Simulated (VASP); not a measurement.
Input of a VASP 6.6.1 run:

The input INCAR:

```
ALGO = Fast
EDIFF = 1E-7
ENCUT = 520
GGA = PS
ISIF = 2
ISMEAR = 0
LASPH = True
LCHARG = True
LELF = True
LREAL = False
LVHAR = True
LWAVE = False
NELM = 80
PREC = Accurate
SIGMA = 0.5
```

File KPOINTS:

```
k-points
0
Gamma
  12 12 4
```

File POSCAR:

```
LiO
1.0
    3.1226400000      0.0000000000      0.0000000000
   -1.5613200000      2.7042900000      0.0000000000
    0.0000000000      0.0000000000      7.5517800000
Li O
4 4
Direct
    0.0000000000      0.0000000000      0.0000000000
    0.0000000000      0.0000000000      0.5000000000
    0.3333300000      0.6666700000      0.2500000000
    0.6666700000      0.3333300000      0.7500000000
    0.3333300000      0.6666700000      0.6486700000
    0.6666700000      0.3333300000      0.1486700000
    0.6666700000      0.3333300000      0.3513300000
    0.3333300000      0.6666700000      0.8513300000
```

Potentials or basis: VASP PAW PBE potentials, release 64 (Li_sv, O).

Launch:

```console
$ cat potpaw_PBE.64/Li_sv/POTCAR potpaw_PBE.64/O/POTCAR > POTCAR
$ mpirun -np 1 vasp_std > vasp.out
```

Task: Estimate the largest force.

Result: 0.015 eV/Å.

Task: Predict the band gap on the k mesh.

Result: 2.12 eV, indirect (least direct gap 2.13 eV).

Forces in eV/Å, atoms in the order of the input:
```
Li   0.000  0.000  0.000
Li   0.000  0.000  0.000
Li   0.000  0.000  0.000
Li   0.000  0.000  0.000
O    0.000  0.000 -0.015
O    0.000  0.000 -0.015
O    0.000  0.000  0.015
O    0.000  0.000  0.015
```

Caveat: the PAW data sets were made with another functional, which shifts forces and pressure a little. PBEsol gaps usually lie below the measured ones, often by a third to a half.

Time and hardware: the PBEsol single point behind this (8 atoms in its input) took 5.1 min on one MPI rank of Intel Xeon Platinum 8488C (Sapphire Rapids). The host was shared, so the time is rough.
